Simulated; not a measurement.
ZrSiS:

```
Zr S Si
1.0
     3.54400    0.00000    0.00000
     0.00000    3.54400    0.00000
     0.00000    0.00000    8.05500
Zr S Si
2 2 2
Direct
  0.50000 0.00000 0.72750
  0.00000 0.50000 0.27250
  0.50000 0.00000 0.37800
  0.00000 0.50000 0.62200
  0.50000 0.50000 0.00000
  0.00000 0.00000 0.00000
```

```yaml
Program: an electronic-structure code
Task: relaxation of cell and atoms
Functional: PBEsol
Dispersion: D3(BJ)
Potentials_or_basis: built-in PAW
Cutoff: "420 eV (not typed: the program's choice for these potentials)"
k_mesh: 8 × 8 × 4
Occupations: fermi-dirac, width 0.05 eV
Spin: no spin polarisation
```

At the start: volume 16.86 Å³/atom.

How do energy, volume and symmetry change on relaxing?

It ends after 5 steps and the volume is 16.06 Å³/atom (-4.8 %); space group P4/nmm (No. 129, to 0.05 Å).

Step by step:
| step | energy change (eV) | largest force (eV/Å) | volume (Å³) |
| --- | --- | --- | --- |
| 1 | 0.0000 | 0.2457 | 101.17 |
| 2 | -0.1095 | 0.0735 | 96.80 |
| 3 | -0.1110 | 0.0485 | 96.27 |
| 4 | -0.1113 | 0.0031 | 96.35 |
| 5 | -0.1107 | 0.0032 | 96.35 |

Final structure:
```
Zr S Si
1.0
     3.48255    0.00000    0.00000
     0.00000    3.48255    0.00000
     0.00000    0.00000    7.94423
Zr S Si
2 2 2
Cartesian
  1.7413 0.0000 5.7870
  0.0000 1.7413 2.1573
  1.7413 0.0000 3.0224
  0.0000 1.7413 4.9218
  1.7413 1.7413 0.0000
  0.0000 0.0000 0.0000
```

Caveat: the plane-wave basis is chosen anew once the cell has moved, so the energies of steps on either side of that aren't comparable; the PAW data sets come from PBE, with cores solved anew for the run's functional, which leaves a small shift of forces and pressure.

The PBEsol+D3(BJ) cell relaxation behind this (6 atoms in its input) took 17 s on 2 threads of Intel Xeon Platinum 8488C (Sapphire Rapids), with a peak memory of 0.5 GiB. Launch command: `dft run input.yaml --threads 2 --pin off --max-ram 5632MiB --backend cpu --events-out ev --progress --plain --runs-dir out`. The host was shared, so the time is rough. The program was a development build.
